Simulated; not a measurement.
**GeSe₂: rigid cleavage**

The calculation used an electronic-structure code, DFT PBEsol, scalar-relativistic, plane waves, PAW. The runs took a 420 eV cutoff, a Γ-centred 5×6×3 mesh and Gaussian smearing (0.05 eV). No spin polarisation. Energies are free energies at this smearing, counted from the undisturbed cell; pressure is positive in compression.

The undisturbed cell (relaxed at this level; this form isn't the usual structure):

```
CELL_PARAMETERS angstrom
-2.89070 2.89070 -4.80980
-5.78140 0.00000 0.00000
-2.89070 8.67210 4.80980
ATOMIC_POSITIONS crystal
Ge 0.25000 0.25000 0.15650
Ge 0.75000 0.75000 0.65650
Ge 0.62500 0.62500 0.03150
Ge 0.12500 0.12500 0.53150
Se 0.93747 0.18645 0.09399
Se 0.43747 0.68645 0.59399
Se 0.31198 0.56305 0.96846
Se 0.81198 0.06305 0.46846
Se 0.18750 0.43856 0.34402
Se 0.68750 0.93856 0.84402
Se 0.56305 0.81194 0.21953
Se 0.06305 0.31194 0.71953
```

The cut lies on the cell's a–b face, a (0 1 1) plane (indices in the standard cell, whose axes needn't be the Cartesian ones shown) of area 32.44 Å², between layers 0.62 Å apart. Vector c is lengthened by d along the normal with the atoms' Cartesian places fixed: one unrelaxed cut a cell.

```
d (Å) energy (J/m²)
 0.00           0.00
 0.50           0.61
 1.00           1.61
 3.00           2.87
```

Q: Predict the traction dE/dd (GPa) at each point.

A:
```tsv
d (Å)	traction dE/dd (GPa)
0.00	0.0
0.50	19.5
1.00	18.2
3.00	0.9
```

Cost: 4 runs of about 13 core-minutes in all, on Arm Neoverse V2 (shared hosts).